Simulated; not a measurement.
Runs of the program on Sb. Symmetry: I4/mcm, No. 140, tetragonal system. The conventional cell has a = 8.060 Å, b = 8.060 Å, c = 4.051 Å, α = 90.00°, β = 90.00°, γ = 90.00°. Around Sb (site symmetry m2m) lie 7 Sb at 3.03 to 3.45 Å. This isn't the form of Sb at room conditions, which is rhombohedral.

```csv
task,level,potentials or basis,k mesh,cutoff (eV),smearing,basis error allowed,mesh quality,gap on the mesh (eV),pressure (GPa),V0 of scaled cells (Å³/atom),B0 (GPa),largest force (eV/Å)
density of states,PBEsol,all-electron PAW datasets made for the crystal,7 × 7 × 7,140,fermi-dirac 0.05 eV,-,not flagged,none,-0.7,-,-,0.04
band structure,r2SCAN,"all-electron LAPW, scalar-relativistic",7 × 7 × 7,190,fermi-dirac 0.05 eV,0.002 eV/atom,not flagged,-,0.7,-,-,0.07
phonons,PBEsol,"all-electron LAPW, scalar-relativistic",7 × 7 × 7,206,fermi-dirac 0.05 eV,0.002 eV/atom,not flagged,none,-,-,-,0.04
band structure,PBEsol,"all-electron LAPW, scalar-relativistic",7 × 7 × 7,190,fermi-dirac 0.05 eV,0.002 eV/atom,not flagged,-,-0.7,-,-,0.04
equation of state,r2SCAN,"all-electron LAPW, scalar-relativistic",7 × 7 × 7,-,fermi-dirac 0.05 eV,0.002 eV/atom,not flagged,-,-,33.34,50,-
equation of state,PBEsol,"all-electron LAPW, scalar-relativistic",7 × 7 × 7,-,fermi-dirac 0.05 eV,0.001 eV/atom,not flagged,-,-,(a),53,-
single point,PBEsol,"all-electron LAPW, scalar-relativistic",7 × 7 × 7,207,fermi-dirac 0.05 eV,0.001 eV/atom,not flagged,none,-0.7,-,-,0.04
equation of state,LDA,"all-electron LAPW, scalar-relativistic",7 × 7 × 7,-,fermi-dirac 0.05 eV,0.002 eV/atom,not flagged,-,-,(b),55,-
band structure,LDA,"all-electron LAPW, scalar-relativistic",7 × 7 × 7,190,fermi-dirac 0.05 eV,0.002 eV/atom,not flagged,-,-1.8,-,-,0.04
single point,PBEsol,"all-electron LAPW, scalar-relativistic",4 × 4 × 4,190,fermi-dirac 0.03 eV,0.002 eV/atom,coarse,none,-1.0,-,-,0.02
```

Alike in all rows: no spin polarisation; cell as given.

Question: Fill in the values left out.

Answer: (a) 32.43; (b) 31.77.

Caveats: some runs use coarse meshes; the cell was scaled at fixed shape and fractional positions, which overstates the stiffness of a crystal with free parameters, most of all of layers and chains (some runs); the program warned that the printed levels may be off, so bands, gaps and densities of states are rough (some runs); a metal's response needs a denser mesh (some runs); the k mesh is thin for a metal, which can move the energy by tens of meV per atom (some runs).

A k mesh can miss the band edges, and the runs leave out spin-orbit coupling on Sb.

A gap of «none» marks a metal or a gap under the smearing width.

Not every run made on this cell is shown here.

Timing: 10 timed runs behind this took 7 s to 4.9 min of wall time each (median 41 s), on 2 threads of Arm Neoverse V1 or Arm Neoverse V2. Among them: PBEsol single point (2 runs, 4 atoms), 7 to 27 s each; LDA band structure (4 atoms), 40 s; r2SCAN band structure (4 atoms), 43 s; LDA equation of state (4 atoms), 2.1 min; PBEsol equation of state (4 atoms), 2.9 min; PBEsol phonon run, 4.9 min. Launch command of the longest: `dft run input.yaml --threads 2 --pin off --max-ram 8192MiB --backend cpu --events-out ev --progress --plain --runs-dir out`. Each time covers all that its run computed. The hosts were shared, and the program was a development build.
